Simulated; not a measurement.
CdS with Cl replacing S, one structure, two calculations

Cell: a supercell of CdS (zinc blende type, F-43m) built from a structure deposited in the COD, with the ions relaxed around the defect (PBE).

Space group F-43m (No. 216); a = 17.4990 Å.

```
site  Wyckoff  site symmetry       x       y       z
 Cd1      16e            .3m  0.4095  0.0905  0.4095
 Cd3      24g           2.mm  0.7500  0.0836  0.7500
 Cd5      48h            ..m  0.7515  0.9169  0.5831
Cd14       4d           -43m  0.7500  0.7500  0.7500
Cd18      16e            .3m  0.0833  0.5833  0.9167
  Cl       4a           -43m  0.5000  0.0000  0.5000
 S29      48h            ..m  0.6669  0.9986  0.6669
 S32      16e            .3m  0.8332  0.8332  0.6668
 S36      16e            .3m  0.1666  0.6666  0.8334
 S42      24f           2.mm  0.0000  0.6663  0.0000
```

One atom of each set is listed; the run and its k-mesh use a cell of 54 atoms with edges of 12.37, 12.37, 12.37 Å.

First run. Method: Kohn–Sham DFT, PBE, plane waves and PAW, scalar-relativistic, 420 eV cutoff, Γ-centred 2×2×2 k-points, Fermi–Dirac smearing 0.01 eV, cell charge +1.

| site | V_zz (10²¹ V/m²) | η |
| --- | --- | --- |
| Cd1 | 15.61 | 0.00 |
| Cd3 | 0.86 | 0.66 |
| Cd5 | 1.10 | 1.00 |
| Cd18 | 0.14 | 0.00 |
| Cl | 0.00 | – |
| S29 | 1.30 | 0.16 |
| S32 | -0.062 | 0.00 |
| S36 | -0.29 | 0.00 |
| S42 | 0.26 | 0.18 |

Second run. The same atoms and settings, except that the functional is r2SCAN and the cutoff is 500 eV.

**Question.** Given the first result, estimate the second.

**Answer.** 

| site | V_zz | η | change of V_zz |
| --- | --- | --- | --- |
| Cd1 | 16.71 | 0.00 | +1.10 |
| Cd3 | 0.93 | 0.65 | +0.07 |
| Cd5 | -1.20 | 0.99 | – |
| Cd18 | 0.17 | 0.00 | +0.03 |
| Cl | 0.00 | – | 0.00 |
| S29 | 1.25 | 0.21 | -0.05 |
| S32 | -0.068 | 0.00 | -0.01 |
| S36 | -0.30 | 0.00 | -0.01 |
| S42 | 0.23 | 0.17 | -0.03 |

The largest change of V_zz along a kept axis is on Cd1, from 15.61 to 16.71. In per cent, |V_zz| changes by +7 to +8 on Cd, -4 on S (all sites that start above 0.5, bar those whose gradient vanishes or changes sign or whose main axis turns by over 40°). On Cd5 the largest principal value lies along another axis in the second run, so the two V_zz can't be compared directly. Other sites without a gradient aren't listed.

The defect repeats with the cell of 54 atoms, so it feels its images: sites between two images don't show the values beside a lone defect, and zeros or small values of η there can come from the images' arrangement. The relaxation keeps the site symmetry -43m of the start, so the impurity can't leave its site; a start off the site could end lower. A uniform background compensates the cell's charge.
For the first run: Without spin–orbit coupling (the program notes it for Cd) the gradients can shift by some per cent, and by up to a factor of two, as the program warns.
For the second run: Without spin–orbit coupling (the program notes it for Cd) the gradients can shift by some per cent, and by up to a factor of two, as the program warns.

Timing: of two timed runs behind this (inputs of 54 atoms), the shorter took 2 min of wall time and the longer 3 min, on 4 threads of Arm Neoverse V2. Launch command: `dft run input.yaml --threads 4 --pin off --max-ram 8192MiB --backend cpu --events-out ev --progress --plain --runs-dir out`. The hosts were shared, and the program was a development build.
